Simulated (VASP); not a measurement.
The system is NaTiO2.

```
CELL_PARAMETERS angstrom
1.50659 0.86983 5.39905
-1.50659 0.86983 5.39905
0.00000 -1.73966 5.39905
ATOMIC_POSITIONS crystal
Ti 0.50000 0.50000 0.50000
Na 0.00000 0.00000 0.00000
O 0.23620 0.23620 0.23620
O 0.76380 0.76380 0.76380
```

The cell comes from a database or a generator and needn't be the stable form of this composition.

```yaml
Program: VASP 6.6.1
Task: relaxation of cell and atoms
Functional: LDA
Potentials_or_basis: VASP PAW LDA potentials, release 64 (Ti_sv, Na_pv, O)
Cutoff: 600 eV
k_mesh: 8 × 8 × 8
Occupations: fermi-dirac, width 0.05 eV
Spin: no spin polarisation
```

At the start: pressure -9.2 GPa; volume 10.61 Å³/atom.

Problem. Where does the relaxation end?

Solution. Over 5 steps the energy falls by 23.7 meV/atom and the volume is 9.96 Å³/atom (-6.1 %); space group R-3m (No. 166, to 0.05 Å).

Step by step:
| step | energy change (eV) | largest force (eV/Å) | pressure (GPa) | volume (Å³) |
| --- | --- | --- | --- | --- |
| 1 | 0.0000 | 0.1446 | -9.22 | 42.45 |
| 2 | -0.0466 | 0.8912 | 7.66 | 38.80 |
| 3 | -0.0786 | 0.4590 | 0.40 | 40.16 |
| 4 | -0.0944 | 0.0707 | 0.02 | 39.89 |
| 5 | -0.0947 | 0.0083 | -0.05 | 39.84 |

Final structure:
```cif
data_structure
_symmetry_space_group_name_H-M 'P 1'
_symmetry_Int_Tables_number 1
_cell_length_a 5.6499
_cell_length_b 5.6499
_cell_length_c 5.6499
_cell_angle_alpha 29.962
_cell_angle_beta 29.962
_cell_angle_gamma 29.962
_cell_volume 39.84
loop_
_atom_site_label
_atom_site_type_symbol
_atom_site_fract_x
_atom_site_fract_y
_atom_site_fract_z
_atom_site_occupancy
Ti1 Ti 0.50000 0.50000 0.50000 1
Na1 Na 0.00000 0.00000 0.00000 1
O1 O 0.23735 0.23735 0.23735 1
O2 O 0.76265 0.76265 0.76265 1
```

Caveat: an odd number of electrons without spin polarisation forces a metal; a magnetic or distorted state may lie lower.

Time and hardware: the LDA cell relaxation behind this (4 atoms in its input) took 3.3 min of wall time on 2 MPI ranks of Intel Xeon Platinum 8559C (Emerald Rapids). The command was `mpirun -np 2 vasp_std > vasp.out`. The host was shared with other jobs.
